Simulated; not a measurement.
The system is TiSi.

```
CELL_PARAMETERS angstrom
1.81618 -2.11762 0.00000
1.81618 2.11762 0.00000
0.00000 0.00000 3.80393
ATOMIC_POSITIONS crystal
Ti 0.50000 0.50000 0.00000
Si 0.00000 0.00000 0.50000
```

The cell comes from a database or a generator and needn't be the stable form of this composition.

Base run:

- Program: an electronic-structure code
- Functional: r2SCAN
- Potentials or basis: all-electron LAPW, scalar-relativistic
- Cutoff: 240 eV (chosen from the basis error)
- Basis error allowed: 0.001 eV/atom
- k mesh: 10 × 10 × 7
- Occupations: fermi-dirac, width 0.05 eV
- Spin: no spin polarisation

Its results: pressure -1.9 GPa.

Question: The run is repeated on the same cell with these changes: functional from r2SCAN to LDA. What comes out?

Answer: Pressure -7.8 GPa.

Time and hardware: of two timed runs behind this, the shorter needed 12 s of wall time and the longer 17 s, on one thread of Intel Xeon Platinum 8488C (Sapphire Rapids). Shared hosts; development build.
